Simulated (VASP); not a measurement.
A run of VASP 6.6.1:

Contents of INCAR:

```
PREC = Accurate
ENCUT = 520
EDIFF = 1E-8
ISMEAR = 0
SIGMA = 0.02
LREAL = False
LASPH = True
NELM = 80
ALGO = Normal
ISIF = 2
LWAVE = False
LCHARG = False
GGA = PE
LEFG = True
```

KPOINTS

```
Automatic mesh
0
Gamma
  10 9 8
```

File POSCAR:

```
SiMo
1.0
    3.2374146800     -0.1303360300     -0.0963836300
   -1.7315816600      3.0550371000      0.0566031700
   -0.1083717300      0.0109206400      3.5311080500
Si Mo
1 1
Direct
    0.0591441800      0.0519705200      0.9508481500
    0.2741891500      0.6146961500      0.5491518500
```

Potentials or basis: VASP PAW PBE potentials, release 64 (Si, Mo_sv).

Run with:

```sh
$ cat potpaw_PBE.64/Si/POTCAR potpaw_PBE.64/Mo_sv/POTCAR > POTCAR
$ mpirun -np 1 vasp_std > vasp.out
```

Hardware: 1 thread of AMD EPYC 9R45 (Zen 5), with other jobs on the host.

Problem. Estimate the wall time of this run.

Solution. It took 94 s on 1 thread of AMD EPYC 9R45 (Zen 5) (shared host), peak memory 0.25 GiB. Counts: scf iterations 14, k points 362.
